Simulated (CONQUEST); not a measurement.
**SrN2 under changes of volume**

One of the cells (15.226 Å³/atom); the others are scaled copies at fixed shape and fractional positions:

```
CELL_PARAMETERS angstrom
3.81104 0.00000 0.00000
0.00000 3.81104 0.00000
0.00000 0.00000 6.29007
ATOMIC_POSITIONS crystal
Sr 0.00000 0.00000 0.00000
Sr 0.50000 0.50000 0.50000
N 0.00000 0.00000 0.40071
N 0.50000 0.50000 0.90071
N 0.00000 0.00000 0.59929
N 0.50000 0.50000 0.09929
```

The cell comes from a database or a generator and needn't be the stable form of this composition.

```yaml
Program: CONQUEST 1.3
Functional: PBE
Potentials_or_basis: PseudoDojo NC PBE, DZP, grid of 40 × 40 × 72 points
k_mesh: 7 × 7 × 4
Occupations: fermi-dirac, width 0.05 eV
Spin: no spin polarisation
```

```tsv
volume (Å³/atom)	energy over the lowest point (meV/atom)	pressure (GPa)	largest force (eV/Å)
14.313	51.77	12.2	2.989
14.617	31.55	9.2	2.403
14.922	16.60	6.4	1.866
15.226	6.91	4.0	1.361
15.531	1.62	1.7	0.877
15.835	0.00	0.0	0.417
16.140	?	?	?
```

Task: What does the run at 16.140 Å³/atom give?

Result: Energy over the lowest point 1.77 meV/atom; pressure -1.8 GPa; largest force 0.010 eV/Å.

Worked out: A Birch-Murnaghan fit of order 3 (a polynomial in V^(-2/3)) to the other rows has its minimum at 15.81 Å³/atom with B0 = V·E''(V) = 94 GPa and B' = 5.5 at fixed shape and positions, which overstates the stiffness. It gives 1.93 meV/atom at 16.140 Å³/atom, against the run's 1.77, and -dE/dV = -1.8 GPa, against -1.8.

Energies are extrapolated to zero smearing.

Caveats: the basis of atomic orbitals isn't converged, which shifts pressures, moduli and gaps; forces of over 1 eV/Å show positions far from the minimum, so gaps and moduli don't describe the material at rest (some runs).

Timing: 7 timed runs behind this (PBE equation of state) took 1.7 to 1.9 min of wall time each (median 1.7 min), on one thread of Intel Xeon 6975P-C (Granite Rapids). Launch command: `Conquest`. The hosts were shared with other jobs.
